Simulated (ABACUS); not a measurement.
# PtS (P4_2/mmc) in ABACUS: settings compared

Aim: see how the results for PtS move with the level of theory and the settings. Levels: BLYP, BLYP+D2, BLYP+D3. Tasks: relaxation of cell and atoms.

Program: ABACUS 3.10.1. These are calculated values, not measurements. Logs are shortened: lines on timing, memory, paths and dates and some standing lists are left out, and cuts for length are marked.

## 1. The crystal as given

It takes space group P4_2/mmc (No. 131, tetragonal). Conventional cell: a = 3.494 Å, b = 3.494 Å, c = 6.116 Å, α = 90.00°, β = 90.00°, γ = 90.00°. Around Pt (site symmetry mmm) lie 4 S at 2.32 Å. S (site symmetry -4m2) is surrounded by 4 Pt at 2.32 Å.

The cell comes from a database or a generator and needn't be the stable form of this composition.

## 2. Relaxation of cell and atoms, BLYP

INPUT

```
INPUT_PARAMETERS
suffix              PtS
calculation         cell-relax
basis_type          lcao
pseudo_dir          ./
orbital_dir         ./
symmetry            1
dft_functional      GGA_X_B88+GGA_C_LYP
ecutwfc             100
pseudo_rcut         7
nspin               1
nbands              29
ks_solver           genelpa
smearing_method     fd
smearing_sigma      0.00367493
scf_thr             1e-07
scf_nmax            100
mixing_type         broyden
mixing_beta         0.7
cal_force           1
cal_stress          1
out_mul             1
relax_nmax          60
force_thr_ev        0.02
relax_method        cg
out_stru            1
stress_thr          0.5
fixed_axes          shape
```

STRU

```
ATOMIC_SPECIES
Pt 195.0840 Pt.upf
S 32.0600 S.upf

NUMERICAL_ORBITAL
Pt_confined-atom_7au_3s2p2d1f.orb
S_confined-atom_7au_2s2p1d.orb

LATTICE_CONSTANT
1.8897261246

LATTICE_VECTORS
3.4944617300 0.0000000000 0.0000000000
0.0000000000 3.4944617300 0.0000000000
0.0000000000 0.0000000000 6.1162938900

ATOMIC_POSITIONS
Cartesian

Pt
0.0
2
0.0000000000 1.7472308650 0.0000000000 1 1 1
1.7472308650 0.0000000000 3.0581469450 1 1 1

S
0.0
2
0.0000000000 0.0000000000 1.5290734725 1 1 1
0.0000000000 0.0000000000 4.5872204175 1 1 1
```

KPT

```
K_POINTS
0
Gamma
6 6 4 0 0 0
```

Potentials or basis: PseudoDojo NC SR 0.4.1 PBE standard, DZP LCAO (the cutoffs set its grid).

Launch:

```console
OMP_NUM_THREADS=1 mpirun -np 4 abacus > log
```

running log:

```text
ABACUS v3.10.1

               Atomic-orbital Based Ab-initio Computation at UStc

 ------------------------------------------------------------------------------------

 READING GENERAL INFORMATION
                           global_out_dir = OUT.PtS/
                           global_in_card = INPUT
                               pseudo_dir = ./
                              orbital_dir = ./
                                    DSIZE = 4
                                    GSIZE = 1

 READING UNITCELL INFORMATION
                                    ntype = 2
                  lattice constant (Bohr) = 1.88973
              lattice constant (Angstrom) = 1

 READING ATOM TYPE 1
                               atom label = Pt
                      L=0, number of zeta = 3
                      L=1, number of zeta = 2
                      L=2, number of zeta = 2
                      L=3, number of zeta = 1
             number of atom for this type = 2

 READING ATOM TYPE 2
                               atom label = S
                      L=0, number of zeta = 2
                      L=1, number of zeta = 2
                      L=2, number of zeta = 1
             number of atom for this type = 2

                        TOTAL ATOM NUMBER = 4
CARTESIAN COORDINATES ( UNIT =       1.889726124600 Bohr ).
    atom                   x                   y                   z     mag                  vx                  vy                  vz
tauc_Pt1            0.0000000000        1.7472308650        0.0000000000  0.0000        0.0000000000        0.0000000000        0.0000000000
tauc_Pt2            1.7472308650        0.0000000000        3.0581469450  0.0000        0.0000000000        0.0000000000        0.0000000000
tauc_S1            0.0000000000        0.0000000000        1.5290734725  0.0000        0.0000000000        0.0000000000        0.0000000000
tauc_S2            0.0000000000        0.0000000000        4.5872204175  0.0000        0.0000000000        0.0000000000        0.0000000000
[... 4 lines left out ...]
 Lattice vectors: (Cartesian coordinate: in unit of a_0)
             +3.49446                  +0                  +0
                   +0            +3.49446                  +0
                   +0                  +0            +6.11629
 Reciprocal vectors: (Cartesian coordinate: in unit of 2 pi/a_0)
            +0.286167                  -0                  +0
                   -0           +0.286167                  -0
                   +0                  -0           +0.163498
 The esolver type has been set to : ksdft_lcao

                PAO radial cut off (Bohr) = 7

 Read in pseudopotential file is Pt.upf
                     pseudopotential type = NC
          exchange-correlation functional = PBE
                 nonlocal core correction = 1
                        valence electrons = 18
                                     lmax = 3
                           number of zeta = 4
                     number of projectors = 8
                           L of projector = 0
                           L of projector = 0
                           L of projector = 1
                           L of projector = 1
                           L of projector = 2
                           L of projector = 2
[... 109 lines left out ...]
               POINT GROUP IN SPACE GROUP = D_4h

 SETUP K-POINTS
                                    nspin = 1
                   Input type of k points = Monkhorst-Pack(Gamma)
                                   nkstot = 144
                       right hand lattice = 1
(for reciprocal lattice: )
                             BRAVAIS TYPE = 5
                     BRAVAIS LATTICE NAME = 05. Tetrogonal P (simple)
                                    ibrav = 5
                       right hand lattice = 1
(for k-lattice: )
                             BRAVAIS TYPE = 5
                     BRAVAIS LATTICE NAME = 05. Tetrogonal P (simple)
                                    ibrav = 5
                       right hand lattice = 1
                        ROTATION MATRICES = 16
                               nkstot_ibz = 30
K-POINTS REDUCTION ACCORDING TO SYMMETRY
     IBZ    DIRECT_X    DIRECT_Y    DIRECT_Z  WEIGHT  ibz2bz
       1  0.00000000  0.00000000  0.00000000  0.0069       0
       2  0.16666667  0.00000000  0.00000000  0.0278       1
       3  0.33333333  0.00000000  0.00000000  0.0278       2
       4  0.50000000  0.00000000  0.00000000  0.0139       3
       5  0.16666667  0.16666667  0.00000000  0.0278       7
       6  0.33333333  0.16666667  0.00000000  0.0556       8
[... 22 lines left out ...]
      29  0.50000000  0.33333333  0.50000000  0.0278      87
      30  0.50000000  0.50000000  0.50000000  0.0069      93

                               nkstot now = 30
[... K-POINTS DIRECT COORDINATES: 30 rows ...]

           k-point number in this process = 30
       minimum distributed K point number = 30
[... stars of the k points ...]

[... K-POINTS CARTESIAN COORDINATES: 30 rows ...]

[... K-POINTS DIRECT COORDINATES: 30 rows ...]

 SETUP PLANE WAVES FOR WAVE FUNCTIONS
     energy cutoff for wavefunc (unit:Ry) = 100
              fft grid for wave functions = [ 45, 45, 75 ]
                    number of plane waves = 10495
                         number of sticks = 401

 PARALLEL PW FOR WAVE FUNCTIONS
     PROC   COLUMNS(POT)             PW
        1            101           2627
        2            100           2622
        3            100           2624
        4            100           2622
 --------------- sum -------------------
        4            401          10495

 SET NONLOCAL PSEUDOPOTENTIAL PROJECTORS
 SET NONLOCAL PSEUDOPOTENTIAL PROJECTORS
 max number of nonlocal projetors among all species is 8

 -------------------------------------------
 STEP OF RELAXATION : 1
 -------------------------------------------

 SETUP SEARCHING RADIUS FOR PROGRAM TO SEARCH ADJACENT ATOMS
                  longest orb rcut (Bohr) = 7
   longest nonlocal projector rcut (Bohr) = 1.94
                     search radius (Bohr) = 17.9
              searching radius is (Bohr)) = 17.9
         searching radius unit is (Bohr)) = 1.89
                         PeriodicBoundary = 1
                        Radius(unit:lat0) = 9.46
                                   glayer = [ 4, 4, 3 ]
                             glayer_minus = [ 3, 3, 2 ]

Find the coordinate range of the input atom(unit:lat0).
                                  min_tau = [ -10.5, -10.5, -12.2 ]
                                  max_tau = [ 12.2, 12.2, 16.8 ]
                                BoxNumber = [ 7, 7, 5 ]

 SETUP EXTENDED REAL SPACE GRID FOR GRID INTEGRATION
                          real space grid = [ 45, 45, 75 ]
                 big cell numbers in grid = [ 9, 9, 15 ]
             meshcell numbers in big cell = [ 5, 5, 5 ]
                        extended fft grid = [ 10, 10, 10 ]
                dimension of extened grid = [ 30, 30, 36 ]
                            UnitCellTotal = 75
              Atom number in sub-FFT-grid = 4
    Local orbitals number in sub-FFT-grid = 78
                                ParaV.nnr = 46729
                                 init_chg = atomic

 LCAO ALGORITHM --------------- ION=   1  ELEC=   1--------------------------------

 Density error is 0.0591930653825
----------------------------------------------------------
     Energy           Rydberg                 eV
----------------------------------------------------------
 E_KohnSham     -565.4980752404      -7693.9960313023
 E_Harris       -573.6670789806      -7805.1410291523
 E_Fermi        1.0077336795         13.7109201074
----------------------------------------------------------
[... 775 lines left out ...]
 Largest gradient in stress is 0.016573 kbar.
 Threshold is 0.500000 kbar.

 Relaxation is converged!

 --------------------------------------------
 !FINAL_ETOT_IS -7695.7811448753573131 eV
 --------------------------------------------
```

mulliken.txt:

```text
 5
CALCULATE THE MULLIkEN ANALYSIS FOR EACH ATOM
 Total charge:	48
Decomposed Mulliken populations
0                             Zeta of Pt              Spin 1
[... 73 lines left out ...]

fz^3                                   0              0.0065
fxz^2                                  0              0.0223
fyz^2                                  0              0.0023
fzx^2-zy^2                             0              0.0205
fxyz                                   0              0.0179
fx^3-3*xy^2                            0              0.0101
f3yx^2-y^3                             0              0.0054
SUM OVER M                                            0.0851
SUM OVER M+Zeta                                       0.0851

SUM OVER M+Zeta+L                                    18.1013

Total Charge on atom:                 Pt             18.1013
[... 53 lines left out ...]
SUM OVER M+Zeta+L                                     5.9486

Total Charge on atom:                  S              5.9486
```

Wall time 25 s (4 MPI ranks of Intel Xeon 6975P-C (Granite Rapids), shared host); peak memory 0.48 GiB.

Results:

| Quantity | Value |
| --- | --- |
| Free energy | -7695.7811 eV |
| Relaxed volume | 20.57 Å³/atom |
| Relaxed cell | a = 3.609 Å, b = 3.609 Å, c = 6.317 Å, α = 90.00°, β = 90.00°, γ = 90.00° |
| Space group after relaxing (to 0.05 Å) | P4_2/mmc (No. 131) |
| Energy gained by relaxing | 74.5 meV/atom |
| Ionic steps | 6 |
| Pressure after relaxing | 0.0 GPa |
| Mulliken charges | Pt -0.00, -0.10; S +0.05 e |

Stress tensor (GPa, compression positive):
```
 0.39  0.00  0.00
 0.00  0.39  0.00
 0.00  0.00 -0.79
```

Step by step:
```tsv
step	energy change (eV)	largest force (eV/Å)	pressure (GPa)	volume (Å³)
1	0.0000	0.0000	13.85	74.69
2	0.1594	0.0000	-10.57	94.27
3	-0.2976	0.0000	-0.35	82.54
4	-0.2976	0.0000	-0.35	82.54
5	-0.2977	0.0000	0.31	82.05
6	-0.2979	0.0000	0.00	82.29
```

Final structure:
```
Pt S
1.0
     3.60915    0.00000    0.00000
     0.00000    3.60915    0.00000
     0.00000    0.00000    6.31702
Pt S
2 2
Direct
  0.00000 0.50000 0.00000
  0.50000 0.00000 0.50000
  0.00000 0.00000 0.25000
  0.00000 0.00000 0.75000
```

Caveat: the atomic orbitals were generated for these runs and aren't a published set; Mulliken charges move with the basis; the shape was held while the volume relaxed; the potentials were made for another functional, which shifts forces and pressure; the basis of atomic orbitals isn't converged, which shifts pressures, moduli and gaps. Spin-orbit coupling is left out, which matters for the levels of Pt.

(Continued in part 2 of 2.)
